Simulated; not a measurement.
A plane-wave DFT run (scalar-relativistic PAW potentials unless the input names others): input and command.

```yaml
crystal:
  lattice:
    - [-1.665615, 1.665615, 1.641]
    - [1.665615, -1.665615, 1.641]
    - [1.665615, 1.665615, -1.641]
  atoms:
    - { symbol: Ti, position: [0.0, 0.0, 0.0] }
basis:
  ecutwfc: 420
kpoints:
  mp_grid: { grid: [20, 20, 20] }
hamiltonian:
  xc: b3-lyp
scf:
  occupations: { method: gaussian, width: 0.15 }
  max_iter: 50
output:
  forces: true
  eigenvalues: true
  stress: true
```

```bash
dft run input.yaml --threads 1 --pin off --max-ram 1228MiB --backend cpu --events-out ev --progress --plain --runs-dir out
```

Q: Will this input run?

A: The program refuses it, because of an unknown functional (hamiltonian.xc: "lda" → "b3-lyp"; the functional meant is spelt b3lyp). With the sound run's settings it is accepted.

Abridged log:
```
Error: YAML parse error: error: line 13 column 7: hamiltonian.xc: unknown variant `b3-lyp`, expected one of `lda`, `lda-pw`, `pw92`, `pbe`, `pbesol`, `rpbe`, `revpbe`, `blyp`, `pbe0`, `revpbe0`, `b3lyp`, `b3lyp5`, `hse06`, `wpbeh`, `hiss`, `lc_wpbe`, `cam_b3lyp`, `hf`, `r2scan`, `r2scanh`, `r2scan0`, `r2scan50`
  --> <input>:13:7
   |
11 |   mp_grid: { grid: [20, 20, 20] }
12 | hamiltonian:
13 |   xc: b3-lyp
   |       ^ hamiltonian.xc: unknown variant `b3-lyp`, expected one of `lda`, `lda-pw`, `pw92`, `pbe`, `pbesol`, `rpbe`, `revpbe`, `blyp`, `pbe0`, `revpbe0`, `b3lyp`, `b3lyp5`, `hse06`, `wpbeh`, `hiss`, `lc_wpbe`, `cam_b3lyp`, `hf`, `r2scan`, `r2scanh`, `r2scan0`, `r2scan50`
14 | scf:
15 |   occupations: { method: gaussian, width: 0.15 }
   |
```